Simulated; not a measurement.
# MnPd: pressure against volume

An exercise on one series of results from a longer session: the logs are not shown, and one member is left open.

Program: an electronic-structure code. Level of theory: DFT r²SCAN, scalar-relativistic. These are calculated values, not measurements.

### Starting point

Symmetry: Pm-3m, No. 221, cubic system. The conventional cell has a = 3.110 Å, b = 3.110 Å, c = 3.110 Å, α = 90.00°, β = 90.00°, γ = 90.00°. Mn (site symmetry m-3m) is surrounded by 8 Pd at 2.69 Å. Pd (site symmetry m-3m) is surrounded by 8 Mn at 2.69 Å.

As a file:

```cif
data_structure
_symmetry_space_group_name_H-M 'Pm-3m'
_symmetry_Int_Tables_number 221
_cell_length_a 3.1101
_cell_length_b 3.1101
_cell_length_c 3.1101
_cell_angle_alpha 90.000
_cell_angle_beta 90.000
_cell_angle_gamma 90.000
_cell_volume 30.08
loop_
_atom_site_label
_atom_site_type_symbol
_atom_site_symmetry_multiplicity
_atom_site_Wyckoff_symbol
_atom_site_fract_x
_atom_site_fract_y
_atom_site_fract_z
_atom_site_occupancy
Mn1 Mn 1 a 0.00000 0.00000 0.00000 1
Pd1 Pd 1 b 0.50000 0.50000 0.50000 1
```

The file gives the conventional cell by its symmetry; the runs use the cell typed in the input.

The cell is one relaxed in the Materials Project, used as it stands.

Atoms are numbered in the order of the input: Mn1, Pd2.

Set-up of the first run:

input.yaml reads:

```yaml
crystal:
  lattice:
    - [3.0471754126, 0.0, 0.0]
    - [0.0, 3.0471754126, 0.0]
    - [0.0, 0.0, 3.0471754126]
  atoms:
    - { symbol: Mn, position: [0.0, 0.0, 0.0], spin: 4.0 }
    - { symbol: Pd, position: [0.5, 0.5, 0.5] }
magnetization:
  spin_polarized: true
kpoints:
  mp_grid: { grid: [11, 11, 11] }
scf:
  occupations: { method: fermi_dirac, width: 0.05 }
hamiltonian:
  xc: r2scan
  pseudopotentials: { kind: all_electron, lapw: { basis_error: 0.00025 } }
output:
  forces: true
  stress: true
  eigenvalues: true
```

Started as:

```console
$ dft run input.yaml --threads 1 --pin off --max-ram 3072MiB --backend cpu --events-out ev --progress --plain --runs-dir out
```

Among the steps run: Volume × 0.9405, LAPW; Volume × 0.9405, PAW; Volume × 0.9405, crystal datasets; Volume × 0.97, LAPW; Volume × 0.97, PAW; Volume × 1.03, LAPW; Volume × 1.03, PAW; Volume × 1.06, LAPW; Volume × 1.06, PAW; Volume × 1.06, crystal datasets.

One of the session's tables, all rows but one given; the rest of the session is left out.

It belongs to the step «Fits». 

| method | volume (Å³/atom) | moment Mn1 (μB) | moment Pd2 (μB) |
| --- | --- | --- | --- |
| LAPW | 14.147 | 4.14 | 0.37 |
| LAPW | 14.591 | 4.19 | 0.36 |
| LAPW | 15.042 | 4.24 | 0.35 |
| LAPW | 15.493 | 4.28 | 0.34 |
| LAPW | 15.944 | 4.32 | 0.33 |
| PAW | 14.147 | 4.06 | 0.38 |
| PAW | 14.591 | 4.11 | 0.37 |
| PAW | 15.042 | 4.16 | 0.36 |
| PAW | 15.493 | 4.21 | 0.35 |
| PAW | 15.944 | 4.25 | 0.34 |
| crystal datasets | 14.147 | 4.07 | 0.38 |
| crystal datasets | 15.042 | ? | ? |
| crystal datasets | 15.944 | 4.25 | 0.34 |

Q: Estimate the row for crystal datasets, 15.042 from the others.

**Answer.** moment Mn1 (μB): 4.16; moment Pd2 (μB): 0.37.

To keep in mind: Warnings in the runs' records: stability check not made, gradients without spin orbit, crystal datasets made.

Cost: 13 timed runs behind this (inputs of 2 atoms) took 10 to 62 s of wall time each (median 39 s), on one thread (processor not recorded). The program was a development build.
